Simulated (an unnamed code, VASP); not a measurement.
# Fe3Ge in VASP and in the unnamed code

```xyz
4
Lattice="3.6359 0.0000 0.0000 0.0000 3.6359 0.0000 0.0000 0.0000 3.6359" Properties=species:S:1:pos:R:3 pbc="T T T"
Ge    0.0000    0.0000    0.0000
Fe    1.8180    0.0000    1.8180
Fe    1.8180    1.8180    0.0000
Fe    0.0000    1.8180    1.8180
```

Change from the starting cell: volume scaled by 0.98.

Alike in both runs: task single point; functional PBEsol; k mesh 7 × 7 × 7; occupations fermi-dirac, width 0.05 eV; collinear spin.

```csv
,VASP,unnamed code
version,VASP 6.6.1,unnamed code
potentials or method,"VASP PAW PBE potentials, release 64 (Ge_d, Fe), cutoff 520 eV","all-electron LAPW, scalar-relativistic"
```

```tsv
	VASP	unnamed code	unnamed code less VASP
gap on the k mesh at the Fermi level (eV)	none	none	-
pressure (GPa)	-8.2	-8.4	-0.16
net moment per atom (μB)	1.58	1.58	0.000
size of the moment on the site where the two differ most (μB)	2.15	2.19	+0.037
```

Site moments also hang on the region over which each program counts them. A gap of «none» marks a metal or a gap that the smearing closes. The unnamed code ran all-electron here, so the differences hold the error of VASP's frozen core and of both bases.

Caveats: the PAW data sets were made with another functional, which shifts forces and pressure a little (VASP).

Cost of the runs:

- unnamed code: 11 s of wall time on 4 threads of an Arm Neoverse V2, started by `dft run input.yaml --threads 4 --pin off --max-ram 12288MiB --backend cpu --events-out ev --progress --plain --runs-dir out`.

Each run was timed once on a shared host, so it is rough. A run may also have computed things that aren't shown. The unnamed code was a development build. These times show the scale of the cost.
